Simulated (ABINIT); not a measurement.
A run of ABINIT 10.8.3 (patched build):

run.abi

```
# Datasets
ndtset 3

# Pseudopotentials
pp_dirpath "./"
pseudos "Fe.LDA_PW-JTH.xml, O.LDA_PW-JTH.xml"

# Structure
acell 3*1.0
rprim
     2.8267542124     1.6320273100     9.2996040052
    -2.8267542124     1.6320273100     9.2996040052
     0.0000000000    -3.2640546199     9.2996040052
ntypat 2
znucl 26 8
natom 3
typat 1 2 2
chkprim 0
chksymtnons 0
tolsym 1.0e-6
xred
   0.4809524100   0.5046388900   0.5124132300
   0.8060111900   0.7586382200   0.7430895300
   0.2130364100   0.2367228900   0.2444972300

# Plane-wave basis
ecut 22.0
pawecutdg 44.0

# k points
kptopt 2
ngkpt 5 5 5
nshiftk 1
shiftk 0.0 0.0 0.0

# Exchange and correlation
ixc 7

# Bands and occupations
nband 19
occopt 3
tsmear 0.05 eV

# Spin
nsppol 2
spinat
     0.0000000000     0.0000000000     3.0000000000
     0.0000000000     0.0000000000     0.0000000000
     0.0000000000     0.0000000000     0.0000000000
nsym 1

# DFT+U
usepawu 1
lpawu 2 -1
upawu 0.0 0.0 eV
jpawu 0.0 0.0 eV
dmatpuopt 2

# SCF cycle
nstep 120
diemac 5.0
tolvrs 1.0e-9

# Output
prteig 0
prtebands 0
prtden 0
prtwf 0

# Linear response
irdwfk 1
macro_uj 1
pawujat 1
pawujv1 -0.1 eV
pawujv2 0.05 eV
pawujv3 0.1 eV
```

File gs.abi:

```
# Pseudopotentials
pp_dirpath "./"
pseudos "Fe.LDA_PW-JTH.xml, O.LDA_PW-JTH.xml"

# Structure
acell 3*1.0
rprim
     2.8267542124     1.6320273100     9.2996040052
    -2.8267542124     1.6320273100     9.2996040052
     0.0000000000    -3.2640546199     9.2996040052
ntypat 2
znucl 26 8
natom 3
typat 1 2 2
chkprim 0
chksymtnons 0
tolsym 1.0e-6
xred
   0.4809524100   0.5046388900   0.5124132300
   0.8060111900   0.7586382200   0.7430895300
   0.2130364100   0.2367228900   0.2444972300

# Plane-wave basis
ecut 22.0
pawecutdg 44.0

# k points
kptopt 2
ngkpt 5 5 5
nshiftk 1
shiftk 0.0 0.0 0.0

# Exchange and correlation
ixc 7

# Bands and occupations
nband 19
occopt 3
tsmear 0.05 eV

# Spin
nsppol 2
spinat
     0.0000000000     0.0000000000     3.0000000000
     0.0000000000     0.0000000000     0.0000000000
     0.0000000000     0.0000000000     0.0000000000
nsym 1

# DFT+U
usepawu 1
lpawu 2 -1
upawu 0.0 0.0 eV
jpawu 0.0 0.0 eV
dmatpuopt 2

# SCF cycle
nstep 120
diemac 5.0
tolvrs 1.0e-9

# Output
prteig 0
prtebands 0
prtden 0
```

Potentials or basis: JTH PAW LDA v2.0.

The run is started by

```sh
$ abinit gs.abi > log 2>&1
$ ln -s gso_WFK runi_DS1_WFK
$ ln -s gso_WFK runi_DS2_WFK
$ ln -s gso_WFK runi_DS3_WFK
$ abinit run.abi > log 2>&1
$ lruj runo_DS1_LRUJ.nc runo_DS2_LRUJ.nc runo_DS3_LRUJ.nc > lruj.log 2>&1
```

Hardware: 1 thread of Arm Neoverse V1, with other jobs on the host.

Problem. Estimate the wall time of this run.

Solution. It took 29 min on 1 thread of Arm Neoverse V1, on a shared host, peak memory 0.24 GiB. Counts: scf iterations 91, mpi ranks 1, k points 63, bands 19, plane waves 1286.
